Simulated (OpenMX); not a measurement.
# I (C2/m) in OpenMX: reference runs

Reference runs on I: the cell as given and a disturbed copy.

Program: OpenMX 3.8.5. These are calculated values, not measurements. Logs are shortened: lines on timing, memory, paths and dates and some standing lists are left out, and cuts for length are marked.

## Step 1: Starting point

The structure is monoclinic, space group C2/m (No. 12). Conventional cell: a = 5.077 Å, b = 7.413 Å, c = 2.880 Å, α = 90.00°, β = 124.24°, γ = 90.00°. Around I (site symmetry 2/m) lie 2 I at 2.88 Å.

## Step 2: Single point, PBE

I.dat

```
System.CurrrentDirectory             ./
System.Name                          I
DATA.PATH                            ./DFT_DATA13
level.of.stdout                      1
level.of.fileout                     0
Species.Number                       1
<Definition.of.Atomic.Species
  I   I7.0-s3p2d2f1          I_PBE13
Definition.of.Atomic.Species>

Atoms.Number                         1
Atoms.SpeciesAndCoordinates.Unit     FRAC
<Atoms.SpeciesAndCoordinates
    1  I     0.5000000000    0.5000000000    0.5000000000   3.500  3.500
Atoms.SpeciesAndCoordinates>

Atoms.UnitVectors.Unit               Ang
<Atoms.UnitVectors
     2.5383465792   -3.7066249365    0.0000000000
     2.5383465792    3.7066249365    0.0000000000
    -1.6208748370    0.0000000000    2.3810977968
Atoms.UnitVectors>

scf.XcType                           GGA-PBE
scf.SpinPolarization                 off
scf.ElectronicTemperature            580.226
scf.energycutoff                     300.0
scf.maxIter                          100
scf.EigenvalueSolver                 band
scf.Kgrid                            7 7 11
scf.Mixing.Type                      rmm-diisk
scf.Init.Mixing.Weight               0.05
scf.Min.Mixing.Weight                0.001
scf.Max.Mixing.Weight                0.3
scf.Mixing.History                   25
scf.Mixing.StartPulay                8
scf.criterion                        1.0e-8
scf.stress.tensor                    on
MD.Type                              nomd
```

Potentials or basis: OpenMX 2013 PBE set, I7.0-s3p2d2f1, grid cutoff 300 Ry.

The run is started by

```
$ openmx I.dat -nt 1 > I.std
```

I.out:

```text
Required cutoff energy (Ryd) for 3D-grids = 300.0000
      Used cutoff energy (Ryd) for 3D-grids = 331.5489, 331.5489, 304.6685
  Num. of grids of a-, b-, and c-axes = 40, 40, 25

  Num.Grid1.    40
  Num.Grid2.    40
  Num.Grid3.    25

  Cell_Volume =    302.366239414515 (Bohr^3)
  GridVol     =      0.007559155985 (Bohr^3)
  Cell vectors (bohr) of the grid cell (gtv)
    gtv_a =  0.119919487468, -0.175112636810,  0.000000000000
    gtv_b =  0.119919487468,  0.175112636810,  0.000000000000
    gtv_c = -0.122520372149,  0.000000000000,  0.179984895518
    |gtv_a| =  0.212238354322
    |gtv_b| =  0.212238354322
    |gtv_c| =  0.217728739964

***********************************************************

***********************************************************
                  SCF history at MD= 1
***********************************************************

   SCF=   1  NormRD=  1.000000000000  Uele= -2.644779881171
   SCF=   2  NormRD=  0.339122260359  Uele= -2.648794071937
   SCF=   3  NormRD=  0.317646449281  Uele= -2.651719120169
   SCF=   4  NormRD=  0.210546127288  Uele= -2.666266106563
   SCF=   5  NormRD=  0.137838796397  Uele= -2.675946491500
   SCF=   6  NormRD=  0.088264032232  Uele= -2.682358568423
   SCF=   7  NormRD=  0.055766447091  Uele= -2.686554424171
   SCF=   8  NormRD=  0.035184655311  Uele= -2.689277624837
   SCF=   9  NormRD=  0.003464475828  Uele= -2.694318079073
   SCF=  10  NormRD=  0.000479519359  Uele= -2.694541633502
   SCF=  11  NormRD=  0.000057350661  Uele= -2.694630303836
   SCF=  12  NormRD=  0.000014532291  Uele= -2.694624864152
   SCF=  13  NormRD=  0.000001938582  Uele= -2.694625927025
   SCF=  14  NormRD=  0.000000633515  Uele= -2.694626097820
   SCF=  15  NormRD=  0.000000117460  Uele= -2.694626145346
   SCF=  16  NormRD=  0.000000035149  Uele= -2.694626154010

***********************************************************
        Total energy (Hartree) at MD = 1
***********************************************************

  Uele.         -2.694626154010

  Ukin.          3.148542786562
  UH0.         -86.800722487610
  UH1.           0.005032052483
  Una.          -5.091675991694
  Unl.           2.515469160704
  Uxc0.         -2.211833962767
  Uxc1.         -2.211833962767
  Ucore.        77.309182396805
  Uhub.          0.000000000000
  Ucs.           0.000000000000
  Uzs.           0.000000000000
  Uzo.           0.000000000000
  Uef.           0.000000000000
  UvdW           0.000000000000
  Utot.        -13.337840008284

  Note:
[... 19 lines left out ...]
  (see also PRB 72, 045121(2005) for the energy contributions)

  Chemical potential (Hartree)      -0.202161744917

***********************************************************
           Eigenvalues (Hartree) of SCF KS-eq.
***********************************************************

   Chemical Potential (Hatree) =  -0.20216174491747
   Number of States            =   7.00000000000006
   Eigenvalues
              Up-spin           Down-spin

   kloop=0
   k1=  -0.42857 k2=  -0.42857 k3=  -0.45454

    1   -0.59367718622338  -0.59367718622338
    2   -0.40311994063392  -0.40311994063392
    3   -0.22708198547488  -0.22708198547488
    4   -0.21945932585773  -0.21945932585773
    5    0.01317861965471   0.01317861965471
    6    0.04015755415634   0.04015755415634
    7    0.23655627567154   0.23655627567154
    8    0.24926459695586   0.24926459695586
    9    0.25517504403833   0.25517504403833
   10    0.35178518584823   0.35178518584823
   [... 16 higher levels ...]

   kloop=1
   k1=  -0.42857 k2=  -0.42857 k3=  -0.36363

    1   -0.61845447744262  -0.61845447744262
    2   -0.35937364765862  -0.35937364765862
    3   -0.25177139789035  -0.25177139789035
    4   -0.23442329195423  -0.23442329195423
    5    0.07207620287563   0.07207620287563
    6    0.08650271927341   0.08650271927341
    7    0.15885489463327   0.15885489463327
    8    0.26078832339598   0.26078832339598
    9    0.29192992612529   0.29192992612529
   10    0.33836278665218   0.33836278665218
   [... 16 higher levels ...]

   [... 267 further k-points ...]

   kloop=269
   k1=   0.00000 k2=  -0.00000 k3=   0.00000

    1   -0.70172200173465  -0.70172200173465
    2   -0.25817226873388  -0.25817226873388
    3   -0.25793966621057  -0.25793966621057
    4   -0.05922510899709  -0.05922510899709
    5   -0.04212563173564  -0.04212563173564
    6    0.08919195213609   0.08919195213609
    7    0.09995496492804   0.09995496492804
    8    0.20001777833129   0.20001777833129
    9    0.42471794662812   0.42471794662812
   10    0.49439788776795   0.49439788776795
   [... 16 higher levels ...]

***********************************************************
                   Mulliken populations
***********************************************************

  Total spin moment (muB)   0.000000000

                    Up spin      Down spin     Sum           Diff
      1    I      3.500000000  3.500000000   7.000000000   0.000000000

 Sum of MulP: up   =     3.50000 down          =     3.50000
              total=     7.00000 ideal(neutral)=     7.00000

  Decomposed Mulliken populations

    1    I          Up spin      Down spin     Sum           Diff
            multiple
  s           0    0.979990092  0.979990092   1.959980185   0.000000000
   sum over m      0.979990092  0.979990092   1.959980185   0.000000000
  s           1    0.018772474  0.018772474   0.037544948   0.000000000
   sum over m      0.018772474  0.018772474   0.037544948   0.000000000
  s           2   -0.001380977 -0.001380977  -0.002761954   0.000000000
   sum over m     -0.001380977 -0.001380977  -0.002761954   0.000000000
   sum over m+mul  0.997381589  0.997381589   1.994763179   0.000000000
  px          0    0.788952517  0.788952517   1.577905034   0.000000000
  py          0    0.963477480  0.963477480   1.926954960   0.000000000
  pz          0    0.652424302  0.652424302   1.304848604   0.000000000
   sum over m      2.404854299  2.404854299   4.809708598   0.000000000
  px          1   -0.002408383 -0.002408383  -0.004816767   0.000000000
  py          1    0.000559682  0.000559682   0.001119365   0.000000000
  pz          1   -0.006725069 -0.006725069  -0.013450137   0.000000000
   sum over m     -0.008573770 -0.008573770  -0.017147539   0.000000000
   sum over m+mul  2.396280529  2.396280529   4.792561059   0.000000000
  d3z^2-r^2   0    0.028653148  0.028653148   0.057306296   0.000000000
  dx^2-y^2    0    0.012981248  0.012981248   0.025962495   0.000000000
  dxy         0    0.010983221  0.010983221   0.021966443   0.000000000
  dxz         0    0.034674480  0.034674480   0.069348960   0.000000000
  dyz         0    0.018044667  0.018044667   0.036089334   0.000000000
   sum over m      0.105336764  0.105336764   0.210673528   0.000000000
  d3z^2-r^2   1   -0.001519074 -0.001519074  -0.003038148   0.000000000
  dx^2-y^2    1    0.000273990  0.000273990   0.000547980   0.000000000
  dxy         1    0.000105487  0.000105487   0.000210975   0.000000000
  dxz         1   -0.003170352 -0.003170352  -0.006340705   0.000000000
  dyz         1   -0.000420830 -0.000420830  -0.000841660   0.000000000
   sum over m     -0.004730778 -0.004730778  -0.009461557   0.000000000
   sum over m+mul  0.100605986  0.100605986   0.201211971   0.000000000
  f5z^2-3r^2  0    0.001174455  0.001174455   0.002348909   0.000000000
  f5xz^2-xr^2 0    0.001567496  0.001567496   0.003134991   0.000000000
  f5yz^2-yr^2 0    0.000632797  0.000632797   0.001265594   0.000000000
  fzx^2-zy^2  0    0.001022380  0.001022380   0.002044760   0.000000000
  fxyz        0    0.000869964  0.000869964   0.001739928   0.000000000
  fx^3-3*xy^2 0    0.000258276  0.000258276   0.000516551   0.000000000
  f3yx^2-y^3  0    0.000206528  0.000206528   0.000413057   0.000000000
   sum over m      0.005731896  0.005731896   0.011463791   0.000000000
   sum over m+mul  0.005731896  0.005731896   0.011463791   0.000000000

***********************************************************
       xyz-coordinates (Ang) and forces (Hartree/Bohr)
***********************************************************

<coordinates.forces
  1
    1     I     1.72791   0.00000   1.19055   0.000000000000 -0.000000000000 -0.000000000000
coordinates.forces>

***********************************************************
       Fractional coordinates of the final structure
***********************************************************

     1      I     0.50000000000000   0.50000000000000   0.50000000000000
```

I.std:

```text
*******************************************************
 Welcome to OpenMX   Ver. 3.8.5
 Copyright (C), 2002-2014, T. Ozaki
 OpenMX comes with ABSOLUTELY NO WARRANTY.
 This is free software, and you are welcome to
 redistribute it under the constitution of the GNU-GPL.
*******************************************************
[... 203 lines left out ...]
  Uzs   =       0.000000000000
  Uzo   =       0.000000000000
  Uef   =       0.000000000000
  UvdW  =       0.000000000000
  Utot  =     -13.337840008284

*******************************************************
             MD or geometry opt. at MD = 1
*******************************************************

outputting data on grids to files...

The calculation was normally finished.
```

It took 33 s on 1 thread of Arm Neoverse N1, shared host; peak memory 0.39 GiB.

Results:

| Quantity | Value |
| --- | --- |
| Free energy | -362.9486 eV |
| Pressure | 1.2 GPa |
| Band gap on the k mesh | none (metal or under the smearing width) |

Caveat: the basis of atomic orbitals isn't converged, which shifts pressures, moduli and gaps; an odd number of electrons without spin polarisation forces a metal; a magnetic or distorted state may lie lower. The run has no spin-orbit coupling, so splittings on I are missing.

## Step 3: Single point, PBE (cell strained at random at fixed volume)

Edit I.dat of step 2 so:

```diff
@@ -13,3 +13,3 @@
 <Atoms.SpeciesAndCoordinates
-    1  I     0.5000000000    0.5000000000    0.5000000000   3.500  3.500
+    1  I     0.5067520000    0.4954560000    0.5157190000   3.500  3.500
 Atoms.SpeciesAndCoordinates>
@@ -18,5 +18,5 @@
 <Atoms.UnitVectors
-     2.5383465792   -3.7066249365    0.0000000000
-     2.5383465792    3.7066249365    0.0000000000
-    -1.6208748370    0.0000000000    2.3810977968
+     2.4412430000   -3.6483080000   -0.0116530000
+     2.6305880000    3.7779740000   -0.0648680000
+    -1.6552130000   -0.0584920000    2.4058320000
 Atoms.UnitVectors>
```

Potentials or basis: OpenMX 2013 PBE set, I7.0-s3p2d2f1, grid cutoff 300 Ry.

The run is started by

```
$ openmx I.dat -nt 1 > I.std
```

I.out:

```text
Required cutoff energy (Ryd) for 3D-grids = 300.0000
      Used cutoff energy (Ryd) for 3D-grids = 282.7061, 329.3673, 304.8396
  Num. of grids of a-, b-, and c-axes = 36, 40, 25

  Num.Grid1.    36
  Num.Grid2.    40
  Num.Grid3.    25

  Cell_Volume =    302.366172897306 (Bohr^3)
  GridVol     =      0.008399060358 (Bohr^3)
  Cell vectors (bohr) of the grid cell (gtv)
    gtv_a =  0.128146676154, -0.191508401165, -0.000611693804
    gtv_b =  0.124277262721,  0.178483391299, -0.003064568636
    gtv_c = -0.125115960909, -0.004421354101,  0.181854530182
    |gtv_a| =  0.230428757961
    |gtv_b| =  0.217509886166
    |gtv_c| =  0.220781842990

***********************************************************

***********************************************************
                  SCF history at MD= 1
***********************************************************

   SCF=   1  NormRD=  1.000000000000  Uele= -2.636756671654
   SCF=   2  NormRD=  0.327170691690  Uele= -2.640700086485
   SCF=   3  NormRD=  0.306446799077  Uele= -2.643551175221
   SCF=   4  NormRD=  0.198622219105  Uele= -2.657851958610
   SCF=   5  NormRD=  0.123806203600  Uele= -2.667292566534
   SCF=   6  NormRD=  0.075810845473  Uele= -2.673400170588
[... 135 lines left out ...]
  px          0    0.783711705  0.783711705   1.567423409   0.000000000
  py          0    0.961935013  0.961935013   1.923870027   0.000000000
  pz          0    0.659851210  0.659851210   1.319702421   0.000000000
   sum over m      2.405497928  2.405497928   4.810995856   0.000000000
  px          1   -0.002146163 -0.002146163  -0.004292325   0.000000000
  py          1    0.000859467  0.000859467   0.001718935   0.000000000
  pz          1   -0.006086142 -0.006086142  -0.012172283   0.000000000
   sum over m     -0.007372837 -0.007372837  -0.014745674   0.000000000
   sum over m+mul  2.398125091  2.398125091   4.796250182   0.000000000
  d3z^2-r^2   0    0.026893407  0.026893407   0.053786815   0.000000000
  dx^2-y^2    0    0.012900631  0.012900631   0.025801263   0.000000000
  dxy         0    0.010534494  0.010534494   0.021068989   0.000000000
  dxz         0    0.034493282  0.034493282   0.068986565   0.000000000
  dyz         0    0.016691726  0.016691726   0.033383452   0.000000000
   sum over m      0.101513541  0.101513541   0.203027083   0.000000000
  d3z^2-r^2   1   -0.001251481 -0.001251481  -0.002502962   0.000000000
  dx^2-y^2    1    0.000268143  0.000268143   0.000536287   0.000000000
  dxy         1    0.000173250  0.000173250   0.000346499   0.000000000
  dxz         1   -0.003210489 -0.003210489  -0.006420977   0.000000000
  dyz         1   -0.000136121 -0.000136121  -0.000272242   0.000000000
   sum over m     -0.004156697 -0.004156697  -0.008313394   0.000000000
   sum over m+mul  0.097356844  0.097356844   0.194713688   0.000000000
  f5z^2-3r^2  0    0.001043053  0.001043053   0.002086105   0.000000000
  f5xz^2-xr^2 0    0.001447101  0.001447101   0.002894201   0.000000000
  f5yz^2-yr^2 0    0.000559862  0.000559862   0.001119723   0.000000000
  fzx^2-zy^2  0    0.000961629  0.000961629   0.001923259   0.000000000
  fxyz        0    0.000779488  0.000779488   0.001558976   0.000000000
  fx^3-3*xy^2 0    0.000254552  0.000254552   0.000509104   0.000000000
  f3yx^2-y^3  0    0.000198543  0.000198543   0.000397086   0.000000000
   sum over m      0.005244227  0.005244227   0.010488454   0.000000000
   sum over m+mul  0.005244227  0.005244227   0.010488454   0.000000000

***********************************************************
       xyz-coordinates (Ang) and forces (Hartree/Bohr)
***********************************************************

<coordinates.forces
  1
    1     I     1.68682  -0.00713   1.20269  -0.000001441637  0.000004360240  0.000001675870
coordinates.forces>

***********************************************************
       Fractional coordinates of the final structure
***********************************************************

     1      I     0.50675200000000   0.49545600000000   0.51571900000000
```

I.std:

```text
*******************************************************
 Welcome to OpenMX   Ver. 3.8.5
 Copyright (C), 2002-2014, T. Ozaki
 OpenMX comes with ABSOLUTELY NO WARRANTY.
 This is free software, and you are welcome to
 redistribute it under the constitution of the GNU-GPL.
*******************************************************
[... 203 lines left out ...]
  Uzs   =       0.000000000000
  Uzo   =       0.000000000000
  Uef   =       0.000000000000
  UvdW  =       0.000000000000
  Utot  =     -13.337930146317

*******************************************************
             MD or geometry opt. at MD = 1
*******************************************************

outputting data on grids to files...

The calculation was normally finished.
```

Wall time 32 s (1 thread of Arm Neoverse N1, shared host); peak memory 0.37 GiB.

Results:

```yaml
Free_energy: -362.9543 eV
Pressure: 0.6 GPa
Band_gap_on_the_k_mesh: none (metal or under the smearing width)
```

Caveat: the basis of atomic orbitals isn't converged, which shifts pressures, moduli and gaps; an odd number of electrons without spin polarisation forces a metal; a magnetic or distorted state may lie lower.
